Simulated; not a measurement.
The cell is H6PbCNBr3 (Pm) from a database of computed structures; cell and atoms were relaxed with r2SCAN+rVV10. It is monoclinic, Pm (No. 6); conventional cell a = 5.934 Å, b = 5.873 Å, c = 5.988 Å, β = 92.0°, 17.38 Å³ an atom. Around H lie 1 N at 1.03 Å and 1 Br at 2.47 Å; around H lie 1 N at 1.02 Å and 1 Br at 2.76 Å; around H lie 1 C at 1.09 Å; around Pb lie 6 Br at 2.91–3.06 Å; around C lie 3 H at 1.09 Å and 1 N at 1.49 Å; around Br lie 2 H at 2.47 Å and 2 Pb at 2.97–3.04 Å; around Br lie 1 H at 2.76 Å and 2 Pb at 2.96 Å (further sites aren't listed).

```cif
data_structure
_symmetry_space_group_name_H-M 'Pm'
_symmetry_Int_Tables_number 6
_cell_length_a 5.9342
_cell_length_b 5.8731
_cell_length_c 5.9876
_cell_angle_alpha 90.000
_cell_angle_beta 91.955
_cell_angle_gamma 90.000
_cell_volume 208.56
loop_
_atom_site_label
_atom_site_type_symbol
_atom_site_symmetry_multiplicity
_atom_site_Wyckoff_symbol
_atom_site_fract_x
_atom_site_fract_y
_atom_site_fract_z
_atom_site_occupancy
H1 H 2 c 0.21955 0.14203 0.97136 1
H2 H 1 a 0.09564 0.00000 0.76345 1
H3 H 2 c 0.81483 0.15239 0.01052 1
H4 H 1 a 0.95184 0.00000 0.23439 1
Pb1 Pb 1 b 0.48089 0.50000 0.50845 1
C1 C 1 a 0.90980 0.00000 0.05629 1
Br1 Br 1 b 0.43610 0.50000 0.01249 1
Br2 Br 1 a 0.44163 0.00000 0.46663 1
Br3 Br 1 b 0.97012 0.50000 0.56626 1
N1 N 1 a 0.12366 0.00000 0.93314 1
```

The questions ask for values computed with a PAW code on this geometry. (Simulation; no magnetic order is allowed.)

Q: What gap does r2SCAN give, and where are the band edges?

A: r2SCAN gives an indirect gap of 2.28 eV, from E to k = (0.424, 0.435, -0.474); the least direct gap is 2.36 eV at E.

Q: What does PBE+SOC give for the gap (4×4×4 mesh)?

A: The PBE+SOC gap is indirect, 0.87 eV (E to k = (0.424, 0.435, -0.474)), below the direct gap of 0.88 eV at E. Least and direct gap differ so little that the kind isn't settled. The gap differs by -1.41 eV from r2SCAN's.

Q: What does HSE06 give for the gap (4×4×4 mesh)?

A: The HSE06 gap is indirect, 2.54 eV (E to k = (0.424, 0.435, -0.474)), below the direct gap of 2.62 eV at E. The gap differs by +0.26 eV from r2SCAN's.

Q: How does the gap change from r2SCAN to PBE0 (4×4×4)?

A: The PBE0 gap is indirect, 3.16 eV (E to k = (0.424, 0.435, -0.474)), below the direct gap of 3.25 eV at E. The gap differs by +0.88 eV from r2SCAN's.

Q: What are ε∞ and the Born charges with r2SCAN?

A: ε∞: a tensor with principal values 3.96, 4.16, 4.19. Born charges, averaged over directions: H +0.07 to +0.48, Pb +4.09, C +0.25, Br -1.79 to -1.76, N -0.61 e. The program notes that the ground state's band table doesn't vouch for all the bands that the response reads.

Only the levels marked +SOC include spin-orbit coupling.

Where an edge lies off the special points, it is a point of the mesh or the k point where a search put PBE's edge or least direct gap, reused for the other functionals, whose own edges may lie a little apart.

Coordinates of k points refer to the reciprocal vectors of the primitive cell of the runs.

The meshes of the hybrids are coarse, so their gaps aren't converged to the digits shown.

PBE's own run along the path (1.99 eV) came before the search for the edges and missed one, so it isn't listed.

Cost: 8 timed runs behind this (inputs of 12 atoms) took 21 s to 3.9 min of wall time each (median 83 s), on one NVIDIA H100 GPU, with 2 threads of AMD EPYC 7R13 (Zen 3). Among them: PBE band structure, 21 s; r2SCAN single point, 39 s; r2SCAN+rVV10 relaxation, 70 s; HSE06 single point, 2.1 min; PBE0 single point, 3 min. Each time covers all that its run computed. The hosts were shared, and the program was a development build.
